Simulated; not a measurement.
# Equilibrium volume of MgRh by functional

```
Mg Rh
1.0
     3.09920    0.00000    0.00000
     0.00000    3.09920    0.00000
     0.00000    0.00000    3.09920
Mg Rh
1 1
Direct
  0.00000 0.00000 0.00000
  0.50000 0.50000 0.50000
```

Conventional cell: a = 3.099 Å, b = 3.099 Å, c = 3.099 Å, α = 90.00°, β = 90.00°, γ = 90.00°. Mg (atom 1) is surrounded by 8 Rh at 2.68 Å. Rh (atom 2) is surrounded by 8 Mg at 2.68 Å.

The cell is COD entry 1539836, as deposited and not checked against the literature; nothing was relaxed.

Spin polarisation is left out, and whether a magnetic state lies lower isn't shown here.

All-electron LAPW, scalar-relativistic.

Settings: a Γ-centred 13×13×13 k mesh, Fermi–Dirac smearing of 0.05 eV, basis error target 0.25 meV/atom, no spin polarisation.

With PBE, a Birch–Murnaghan fit over five volumes gives V0 = 15.22 Å³/atom, B0 = 115.6 GPa and B0′ = 4.49. At the listed cell (14.88 Å³/atom) the functionals give these pressures:

```csv
functional,P (GPa)
PBE,2.70
LDA,-6.24
PBEsol,-1.93
r²SCAN,-1.05
```

(1) Taking the stiffness at this cell, B = B0 + B0′P = 127.7 GPa, to hold for all functionals, estimate each one's zero-pressure volume for this shape.

(2) A second PBEsol run at V/V(cell) = 0.96 gives 3.39 GPa. Use both PBEsol points to improve its estimate.

## Answers

(1) Murnaghan's form from the cell, V0 = V (1 − B0′P/B)^(−1/B0′), gives LDA 14.24, PBEsol 14.67, r²SCAN 14.76 Å³/atom, against 15.22 for PBE; in length, LDA -2.2 %, PBEsol -1.2 %, r²SCAN -1.0 % from PBE. Each functional's own stiffness differs, by 20 to 30 % at times, and the shifts of volume are uncertain by as much.

(2) The mean modulus over that step is −ΔP/Δln V = 130 GPa. A Murnaghan curve with the same B0′ through both points has B0 = 127 GPa and V0 = 14.65 Å³/atom, which confirms the first estimate of 14.67.

Timing: 9 timed runs behind this (inputs of 2 atoms) took 18 to 27 s of wall time each (median 21 s), on one thread (processor not recorded). The program was a development build.
